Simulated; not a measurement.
WS2:

```
W S
1.0
     1.57900    0.91164    6.16333
    -1.57900    0.91164    6.16333
     0.00000   -1.82327    6.16333
W S
1 2
Direct
  0.00000 0.00000 0.00000
  0.58100 0.58100 0.58100
  0.75030 0.75030 0.75030
```

Measurements of this composition are mostly on another form, of space group No. 194.

Program: an electronic-structure code. Alike in all runs: task band structure; potentials or basis all-electron LAPW, scalar-relativistic; no spin polarisation; cell as given; k mesh 10 × 10 × 10; cutoff (eV) 265; smearing fermi-dirac 0.05 eV; basis error allowed 0.002 eV/atom.

Problem. Order these runs on this cell by their pressure, lowest first.
A. level LDA
B. level r2SCAN
C. level PBEsol

Solution. A (-3.6 GPa), C (-0.6 GPa), B (2.6 GPa).

Time and hardware: 3 timed runs behind this (inputs of 3 atoms) took 83 to 98 s of wall time each, on 2 threads of Intel Xeon at 2.5 GHz (Skylake/Cascade Lake). The hosts were shared, and the program was a development build.
